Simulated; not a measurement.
A field-response calculation (clamped ions) of an 18-atom cell of Bi₂MoO₆ (Cmce) from a materials database with the program, at the level r2SCAN. The cell was relaxed beforehand with r2SCAN.

Input file:
```yaml
crystal:
  lattice:
    - [2.6875736702, -8.3144933318, 0.0]
    - [2.6875736702, 8.3144933318, 0.0]
    - [0.0, 0.0, 5.3863729846]
  atoms:
    - { symbol: Bi, position: [0.1726189837, 0.8273810163, 0.5229946114] }
    - { symbol: Bi, position: [0.8273810163, 0.1726189837, 0.4770053886] }
    - { symbol: Bi, position: [0.3273810163, 0.6726189837, 0.0229946114] }
    - { symbol: Bi, position: [0.6726189837, 0.3273810163, 0.9770053886] }
    - { symbol: Mo, position: [0.0, 0.0, 0.0] }
    - { symbol: Mo, position: [0.5, 0.5, 0.5] }
    - { symbol: O, position: [0.8901060538, 0.1098939462, 0.0767764606] }
    - { symbol: O, position: [0.6098939462, 0.3901060538, 0.5767764606] }
    - { symbol: O, position: [1.0000803271, 0.4999196729, 0.25] }
    - { symbol: O, position: [0.7687405703, 0.7312594297, 0.25] }
    - { symbol: O, position: [-8.03271e-05, 0.5000803271, 0.75] }
    - { symbol: O, position: [0.7312594297, 0.7687405703, 0.75] }
    - { symbol: O, position: [0.3901060538, 0.6098939462, 0.4232235394] }
    - { symbol: O, position: [0.2312594297, 0.2687405703, 0.75] }
    - { symbol: O, position: [0.2687405703, 0.2312594297, 0.25] }
    - { symbol: O, position: [0.1098939462, 0.8901060538, 0.9232235394] }
    - { symbol: O, position: [0.4999196729, 1.0000803271, 0.75] }
    - { symbol: O, position: [0.5000803271, -8.03271e-05, 0.25] }
kpoints:
  mp_grid: { grid: [4, 4, 4] }
hamiltonian:
  xc: r2scan
scf:
  occupations: { method: fixed }
dielectric: {}
```

Wall time 4.6 min on 1 × NVIDIA H100 80GB HBM3 with 2 threads of AMD EPYC 7R13 Processor (Zen 3), on a shared host, load about 1.7 per core; peak host memory 14 GiB.

Problem. What will the output look like, and what does it show?

Solution. The log, with set-up remarks and timings taken out:
```
Pseudopotential: Bi, paw, valence charge 15, recommended cutoff 500 eV (meta_gga)
Pseudopotential: Mo, paw, valence charge 14, recommended cutoff 500 eV (meta_gga)
Pseudopotential: O, paw, valence charge 6, recommended cutoff 500 eV (meta_gga)
Functional definition: r2SCAN
Crystal: 18 atoms, lattice volume = 240.726 Å³
Basis set: ecut = 500 eV, 6117 PW (Γ)
Bands: 98, of which v1, the nominal top of the filled ones, is band 80 counted from 1 (79 counted from 0)
Symmetry: 8 space group operations
k-points: 36 of 64 (irreducible under 1 space group operation, time reversal used)
SCF 1 converged in 12 iterations: F = -66401.563285 eV  dr2 = 4.66e-11
SCF 1 converged in 6 iterations: F = -66401.146437 eV  dr2 = 8.49e-8
SCF converged after 12 iterations
Free energy (F): -66401.563285 eV
Fermi energy:    9.484010 eV
--- Dielectric response (ions clamped): 3 representative field directions + reference, inside a basis on a mesh of 1000 k-points ---
  ε∞ (high-frequency dielectric tensor):
        8.248179     0.000000     0.000000
        0.000000     7.095681     0.000000
        0.000000     0.000000     8.694750
  Born effective charges Z* (e; rows j = field, columns β = displacement):
    site 0:
         4.63874    0.00000    0.00000
         0.00000    4.91321    1.10286
         0.00000    0.69248    5.13555
    site 1:
         4.63874    0.00000    0.00000
         0.00000    4.91321    1.10286
         0.00000    0.69248    5.13555
    site 2:
         4.63874    0.00000    0.00000
         0.00000    4.91321   -1.10286
         0.00000   -0.69248    5.13555
    site 3:
         4.63874    0.00000    0.00000
         0.00000    4.91321   -1.10286
         0.00000   -0.69248    5.13555
    site 4:
        12.64999    0.00000    0.00000
         0.00000    8.69359    0.70403
         0.00000    0.20850   13.25933
    site 5:
        12.64999    0.00000    0.00000
         0.00000    8.69359   -0.70403
         0.00000   -0.20850   13.25933
    site 6:
        -2.43337    0.00000    0.00000
         0.00000   -4.83484   -1.42771
         0.00000   -1.51229   -3.07646
    site 7:
        -2.43337    0.00000    0.00000
         0.00000   -4.83484    1.42771
         0.00000    1.51229   -3.07646
    site 8:
        -2.94641    0.00000    0.17554
         0.00000   -3.09808    0.00000
        -0.31812    0.00000   -3.08248
    site 9:
        -5.58397    0.00000    3.74746
         0.00000   -1.32708    0.00000
         3.43230    0.00000   -5.60626
    site 10:
        -2.94641    0.00000    0.17554
         0.00000   -3.09808    0.00000
        -0.31812    0.00000   -3.08248
    site 11:
        -5.58397    0.00000   -3.74746
         0.00000   -1.32708    0.00000
        -3.43230    0.00000   -5.60626
    site 12:
        -2.43337    0.00000    0.00000
         0.00000   -4.83484    1.42771
         0.00000    1.51229   -3.07646
    site 13:
        -5.58397    0.00000    3.74746
         0.00000   -1.32708    0.00000
         3.43230    0.00000   -5.60626
    site 14:
        -5.58397    0.00000   -3.74746
         0.00000   -1.32708    0.00000
        -3.43230    0.00000   -5.60626
    site 15:
        -2.43337    0.00000    0.00000
         0.00000   -4.83484   -1.42771
         0.00000   -1.51229   -3.07646
    site 16:
        -2.94641    0.00000   -0.17554
         0.00000   -3.09808    0.00000
         0.31812    0.00000   -3.08248
    site 17:
        -2.94641    0.00000   -0.17554
         0.00000   -3.09808    0.00000
         0.31812    0.00000   -3.08248
  ε∞ is read to err by 5.7e-2, Z* by 9.2e-2 e
```
Iteration counts and the last digits belong to this one run.

The clamped-ion dielectric constant comes out as 8.25, 7.10 and 8.69 along x, y and z. Born charges, averaged over directions: Bi +4.90, Mo +11.53, O -4.17 to -3.04 e. The program notes that the ground state's band table doesn't vouch for all the bands that the response reads.

No spin polarisation and no zero-point or thermal motion.
